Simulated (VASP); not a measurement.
Input of a VASP 6.6.1 run:

File INCAR:

```
PREC = Accurate
ENCUT = 520
EDIFF = 1E-6
ISMEAR = 0
SIGMA = 0.02
LREAL = False
LASPH = True
NELM = 100
ALGO = Fast
ISIF = 2
LWAVE = False
LCHARG = False
GGA = PE
NBANDS = 31
```

File KPOINTS:

```
Automatic mesh
0
Gamma
  6 8 4
```

POSCAR

```
Al3GaN4
1.0
    5.0376935905      0.0000000000      0.0000000000
    0.0000000000      3.1254377800      0.0000000000
   -0.0033559659      0.0000000000      5.4111720837
Al Ga N
3 1 4
Direct
    0.5000987300      0.5000000000      0.1672803900
    0.0007635700      0.5000000000      0.8349643100
    0.0008865500      0.0000000000      0.3315828000
    0.4997148900      0.0000000000      0.6661637400
    0.1101354300      0.0000000000      0.6662955400
    0.1225865200      0.5000000000      0.1671738600
    0.6259035500      0.5000000000      0.8412775200
    0.6235097600      0.0000000000      0.3252628400
```

Potentials or basis: VASP PAW PBE potentials, release 64 (Al, Ga_d, N).

Run with:

```console
$ cat potpaw_PBE.64/Al/POTCAR potpaw_PBE.64/Ga_d/POTCAR potpaw_PBE.64/N/POTCAR > POTCAR
$ mpirun -np 1 vasp_std > vasp.out
```

Task: Estimate the band gap on the k mesh.

Result: 3.58 eV, direct.

Task: Predict the pressure.

Result: 4.8 GPa.

Forces in eV/Å, atoms in the order of the input:
```
Al  -0.002  0.000  0.010
Al   0.021  0.000  0.018
Al   0.017  0.000 -0.018
Ga  -0.018  0.000 -0.003
N   -0.024  0.000 -0.005
N    0.007  0.000  0.004
N   -0.005  0.000  0.008
N    0.003  0.000 -0.014
```

A k mesh can miss the band edges.

Time and hardware: the PBE single point behind this (8 atoms in its input) needed 82 s on one MPI rank of Intel Xeon 6975P-C (Granite Rapids). The host was shared with other jobs.
